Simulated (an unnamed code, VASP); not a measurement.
# One calculation of TiPt, two programs

```
Pt Ti
1.0
     3.17058    0.00000    0.00000
     0.00000    3.17058    0.00000
     0.00000    0.00000    3.17058
Pt Ti
1 1
Direct
  0.00000 0.00000 0.00000
  0.50000 0.50000 0.50000
```

Change from the starting cell: volume scaled by 0.98.

Alike in both runs: task single point; functional PBE; k mesh 8 × 8 × 8; occupations fermi-dirac, width 0.05 eV; no spin polarisation.

|  | VASP | unnamed code |
| --- | --- | --- |
| version | VASP 6.6.1 | unnamed code |
| potentials or method | VASP PAW PBE potentials, release 64 (Pt, Ti_sv) | unnamed-code PAW |
| plane-wave cutoff (eV) | 520 | 420 |
| valence electrons in the cell | 22 | 30 |

VASP gave:

* gap on the k mesh at the Fermi level (eV): none
* pressure (GPa): 1.5

Question: Which values does the unnamed code return?

Answer: gap on the k mesh at the Fermi level (eV): none; pressure (GPa): 1.7.

A gap of «none» marks a metal or a gap that the smearing closes. The two sets of potentials don't hold the same shells in valence.

The runs have no spin-orbit coupling, so splittings on Pt are missing.

Run times:

- unnamed code: 0.95 s of wall time on 2 threads of an Intel Xeon Platinum 8259CL (Skylake/Cascade Lake), started by `dft run input.yaml --threads 2 --pin off --max-ram 5120MiB --backend cpu --events-out ev --progress --plain --runs-dir out`.

Each run was timed once on a host shared with other jobs, which can slow it. A time includes anything else that the run computed. The unnamed code was a development build.
